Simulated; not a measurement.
Here is a calculation.

input.yaml

```yaml
crystal:
  lattice:
    - [6.2057, 0.0, 0.0]
    - [0.0, 6.2057, 0.0]
    - [0.0, 0.0, 6.2057]
  atoms:
    - { symbol: Cs, position: [0.0, 0.0, 0.0] }
    - { symbol: I, position: [0.5, 0.5, 0.0] }
    - { symbol: I, position: [0.5, 0.0, 0.5] }
    - { symbol: I, position: [0.0, 0.5, 0.5] }
    - { symbol: Sn, position: [0.5, 0.5, 0.5] }
kpoints:
  mp_grid: { grid: [5, 5, 5] }
  band_path:
    path:
      - [0.0, 0.0, 0.0]
      - [0.0, 0.5, 0.0]
      - [0.5, 0.5, 0.0]
      - [0.0, 0.0, 0.0]
      - [0.5, 0.5, 0.5]
      - [0.0, 0.5, 0.0]
    npoints: 8
scf:
  occupations: { method: fermi_dirac, width: 0.05 }
hamiltonian:
  xc: r2scan
  pseudopotentials: { kind: all_electron, lapw: { basis_error: 0.002 } }
output:
  forces: true
  stress: true
  eigenvalues: true
```

Potentials or basis: all-electron LAPW, scalar-relativistic.

Launch:

```sh
$ dft run input.yaml --threads 4 --pin off --max-ram 12288MiB --backend cpu --events-out ev --progress --plain --runs-dir out
```

(1) What does it give for the pressure?

(2) Predict the band gap along the path.

Results:

(1) 0.0 GPa.

(2) 0.42 eV, direct.

Caveat: spin-orbit coupling is left out, which moves the levels of the heavy elements; the cell was measured hot, at 500 K.

The r2SCAN band structure behind this (5 atoms in its input) took 10 s (wall time) on 4 threads of Intel Xeon 6975P-C (Granite Rapids), with a peak memory of 0.72 GiB. The host was shared with other jobs. The program was a development build.
